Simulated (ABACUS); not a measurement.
Runs of ABACUS 3.10.1 on Cr. The typed cell holds 1 atom: a = 2.564 Å, b = 2.575 Å, c = 2.614 Å, α = 60.73°, β = 61.16°, γ = 60.86°. This isn't the form of Cr at room conditions, which is bcc.

```csv
level,U,SCF threshold on the density,max SCF steps,mixing share,symmetry key,threshold to restart the mixing,gap on the mesh (eV),pressure (GPa),moment (μB)
r2SCAN+U,Cr d U = 2 eV,1e-06,120,0.2,-1,0.0005,none,70.1,3.99
r2SCAN,-,1e-07,100,0.4,1,-,none,-9.5,(a)
r2SCAN+U,Cr d U = 4 eV,1e-06,120,0.2,-1,0.0005,none,80.5,4.25
r2SCAN+U,Cr d U = 8 eV,1e-06,120,0.2,-1,0.0005,none,91.1,4.64
r2SCAN+U,Cr d U = 6 eV,1e-06,120,0.2,-1,0.0005,none,90.9,4.62
```

Alike in all rows: task single point; potentials or basis SG15 ONCV 1.2 PBE, DZP LCAO (the cutoffs set its grid); spin collinear, ferromagnetic start; cell as given; k mesh 6 × 6 × 6; cutoff (eV) 1361; smearing fermi-dirac 0.05 eV; the mesh is coarse, so values aren't converged.

**Question.** Fill in the values left out.

**Answer.** (a) 1.13.

Caveats: all runs use coarse meshes; the atomic orbitals were generated for these runs and aren't a published set; the potentials were made for another functional, which shifts forces and pressure; the basis of atomic orbitals isn't converged, which shifts pressures, moduli and gaps; the pressure on the cell as given is tens of GPa (some runs); the U is typed as a test and isn't derived for this compound (some runs).

A gap of «none» marks a metal or a gap under the smearing width.

Wall-clock times: r2SCAN single point, 55 s; r2SCAN+U single point (4 runs), 53 s to 3.7 min each. They ran on 4 MPI ranks of Intel Xeon 6975P-C (Granite Rapids). Launch command: `OMP_NUM_THREADS=1 mpirun -np 4 abacus > log`. This isn't a like-for-like benchmark. The hosts were shared with other jobs, which can slow a run.
